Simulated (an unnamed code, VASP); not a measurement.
# TiNi: VASP beside the unnamed code

```
Ni Ti
1.0
     2.88370    0.00000    0.00000
     0.00000    4.10620    0.00000
    -0.64457    0.00000    4.62268
Ni Ti
2 2
Direct
  0.03870 0.75000 0.17480
  0.96130 0.25000 0.82520
  0.58870 0.25000 0.28160
  0.41130 0.75000 0.71840
```

Alike in both runs: task single point; functional PBE; k mesh 9 × 7 × 6; occupations fermi-dirac, width 0.05 eV; collinear spin, ferromagnetic start.

```csv
,VASP,unnamed code
version,VASP 6.6.1,unnamed code
potentials or method,"VASP PAW PBE potentials, release 64 (Ni, Ti_sv)",unnamed-code PAW
plane-wave cutoff (eV),520,420
valence electrons in the cell,44,60
```

```tsv
	VASP	unnamed code	unnamed code less VASP
gap on the k mesh at the Fermi level (eV)	none	none	-
pressure (GPa)	0.7	0.8	+0.13
largest component of the traceless stress (GPa)	1.26	1.27	+0.005
rms of the force components (eV/Å)	0.057	0.059	+0.0027
net moment per atom (μB)	0.00	0.00	0.000
```

Atom by atom the forces differ by 0.004 eV/Å (rms over components). A gap of «none» marks a metal or a gap that the smearing closes. The two sets of potentials don't hold the same shells in valence.

Caveats: the starting moments weren't kept (unnamed code).

How long it took:

|  | VASP | unnamed code |
| --- | --- | --- |
| wall time | not given | 12 s |
| run on | 1 core | 2 threads |
| processor | Intel Xeon Platinum 8488C (Sapphire Rapids) | Intel Xeon Platinum 8581C (Emerald Rapids) |
| launch command | `mpirun -np 1 vasp_std > vasp.out` | `dft run input.yaml --threads 2 --pin off --max-ram 5120MiB --backend cpu --events-out ev --progress --plain --runs-dir out` |

Each run was timed once on a host shared with other jobs, which can slow it. A run may also have computed things that aren't shown. The unnamed code was a development build. These times show the scale of the cost.
